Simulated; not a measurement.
# ⁹⁹Ru NMR of the central transition in RuSe₂

Cell: a Materials Project structure (computed, not necessarily an observed phase).

```cif
data_RuSe2
_symmetry_space_group_name_H-M 'Pa-3'
_symmetry_Int_Tables_number 205
_cell_length_a 5.9716
_cell_length_b 5.9716
_cell_length_c 5.9716
_cell_angle_alpha 90.000
_cell_angle_beta 90.000
_cell_angle_gamma 90.000
loop_
_atom_site_label
_atom_site_type_symbol
_atom_site_symmetry_multiplicity
_atom_site_Wyckoff_symbol
_atom_site_fract_x
_atom_site_fract_y
_atom_site_fract_z
Ru Ru 4 a 0.0000 0.5000 0.5000
Se Se 8 c 0.3806 0.1194 0.8806
```

One atom of each set is listed.

All values are calculated (DFT, r2SCAN, plane waves and PAW, scalar-relativistic, collinear spin, 500 eV cutoff, Γ-centred 5×5×5 k-points, Fermi–Dirac smearing 0.02 eV), not measured. Start moments as typed (μB): 2 on each Ru, none on the rest.

⁹⁹Ru has I = 5/2 and Q = 79.00 mb (Pyykkö 2018); at 16.4 T its Larmor frequency is ν₀ = 32.0 MHz (from the bare nuclear moment; shielding lowers the observed one by a per cent or two). Only the quadrupole interaction is simulated: positions count from each site's isotropic chemical shift, and shift anisotropy, dipolar and J coupling are left out.

Simulated pattern of one Ru site (static powder, Gaussian broadening 5 kHz):

(offset (kHz), height): (-78.9, 2), (-73.4, 82), (-67.9, 100), (-62.4, 63), (-57.0, 51), (-51.5, 44), (-46.0, 40), (-40.5, 38), (-35.1, 36), (-29.6, 35), (-24.1, 33), (-18.6, 33), (-13.1, 32), (-7.7, 32), (-2.2, 31), (3.3, 26), (8.8, 27), (14.3, 29), (19.7, 31), (25.2, 36), (30.7, 44), (36.2, 71), (41.7, 58), (47.1, 2)

(1) Which |C_Q| and η does the pattern imply?

## Answers

(1) The pattern spans 113 kHz before broadening and its centre of gravity is at -21.8 kHz, which fixes P_Q; the places of the horns and steps fix η. That gives P_Q = 10.8 MHz, |C_Q| = 10.8 MHz and η = 0.00. The sign of C_Q can't be read from the pattern.

An axis of threefold or higher order runs through Ru, so V_zz lies along it and η is zero.

The program didn't check the stability of this electronic state in full, so a lower one may lie near. Without spin–orbit coupling (the program notes it for Ru) the gradients can shift by some per cent, and by up to a factor of two, as the program warns. With these PAW files V_zz is typically within 2 to 3 % of all-electron values, but misses above 10 % occur on Ru. The start moments die out, and the run ends without spin.

The run took 2.9 min of wall time (2.9 min of CPU time) and 1.3 GiB at its peak, on 1 thread of Arm Neoverse V1 (aarch64; 8 cores open to the job, memory cap 3.0 GiB, no GPU), a shared host with a load of 0.2 a core.
